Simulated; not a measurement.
# Computed properties of NaWO3

```xyz
5
Lattice="3.8500 0.0000 0.0000 0.0000 3.8500 0.0000 0.0000 0.0000 3.8500" Properties=species:S:1:pos:R:3 pbc="T T T"
Na    0.0000    0.0000    0.0000
W     1.9250    1.9250    1.9250
O     1.9250    1.9250    0.0000
O     0.0000    1.9250    1.9250
O     1.9250    0.0000    1.9250
```

Atoms are numbered in the order listed.

The conventional cell has a = 3.850 Å, b = 3.850 Å, c = 3.850 Å, α = 90.00°, β = 90.00°, γ = 90.00°. Na (atom 1) has 12 O at 2.72 Å as nearest neighbours. W (atom 2) has 6 O at 1.93 Å as nearest neighbours. O (atom 3) has 2 W at 1.93 Å as nearest neighbours.

The geometry is COD entry 1010419, unchecked; take it as a test cell. It is an old determination, and later ones may differ.

Spin polarisation is left out, and whether a magnetic state lies lower isn't shown here.

Spin–orbit coupling is left out, though it moves levels of the heavy atoms by tenths of an eV or more.

Methods: DFT, PBE, all-electron LAPW, scalar-relativistic; DFT, PBE, PAW with the program's default frozen-core files, scalar-relativistic.

For LAPW: a Γ-centred 8×8×8 k mesh, Fermi–Dirac smearing of 0.08 eV, basis error target 1 meV/atom, no spin polarisation. PAW takes a cutoff of 420 eV at this cell. The runs share mesh, smearing and spin set-up. Values come from LAPW unless marked.

| Property | Result |
| --- | --- |
| Pressure at this cell | 10.50 GPa |
| Band gap | none: with an odd electron count and no spin polarisation the bands can't all be full, a metal in this set-up (spin order or a larger cell could open a gap) |
| Density of states at the Fermi level (0.2 eV bin) | 1.04 states/eV per cell |
| Löwdin charges (with 0.16 e of the cell spilling out of the atomic basis, so their sizes and signs hang on that basis) | Na1 0.77, W2 1.51, O3 -0.71 e |
| Bader charges (from the PAW run) | Na1 +0.89, W2 +2.73, O3 -1.21 e |
| Volume per atom | 77.0 bohr³ |

Run times: of two timed runs behind this (inputs of 5 atoms), the shorter needed 28 s of wall time and the longer 53 s, on 2 threads (processor not recorded). The program was a development build.
